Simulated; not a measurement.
CoPd3: the effect of functional

The system is CoPd3.

```
CELL_PARAMETERS angstrom
3.85037 0.00000 0.00000
0.00000 3.85037 0.00000
0.00000 0.00000 3.85037
ATOMIC_POSITIONS crystal
Pd 0.50000 0.50000 0.00000
Pd 0.50000 0.00000 0.50000
Pd 0.00000 0.50000 0.50000
Co 0.00000 0.00000 0.00000
```

The cell comes from a database or a generator and needn't be the stable form of this composition.

Alike in all runs:

| Quantity | Value |
| --- | --- |
| Program | unnamed code |
| Task | band structure |
| Potentials or basis | all-electron LAPW, scalar-relativistic |
| Basis error allowed | 0.002 eV/atom |
| k mesh | 7 × 7 × 7 |
| Occupations | fermi-dirac, width 0.05 eV |
| Spin | collinear spin, ferromagnetic start |
| Starting moments | [0.0, 0.0, 0.0, 2.0] μB |

```csv
functional,cutoff,pressure (GPa),moment (μB)
PBEsol,254 eV (chosen from the basis error),?,?
LDA,253 eV (chosen from the basis error),-13.4,2.97
r2SCAN,254 eV (chosen from the basis error),-0.5,3.07
```

**Question.** What does the run with functional PBEsol give?

**Answer.** Pressure -7.5 GPa; moment 3.02 μB.

Wall-clock times with 4 atoms in the input: LDA band structure, 20 s; PBEsol band structure, 23 s; r2SCAN band structure, 91 s. They ran on 4 threads of Arm Neoverse V2. The times give a sense of scale, and aren't a controlled comparison. The hosts were shared with other jobs. The program was a development build.
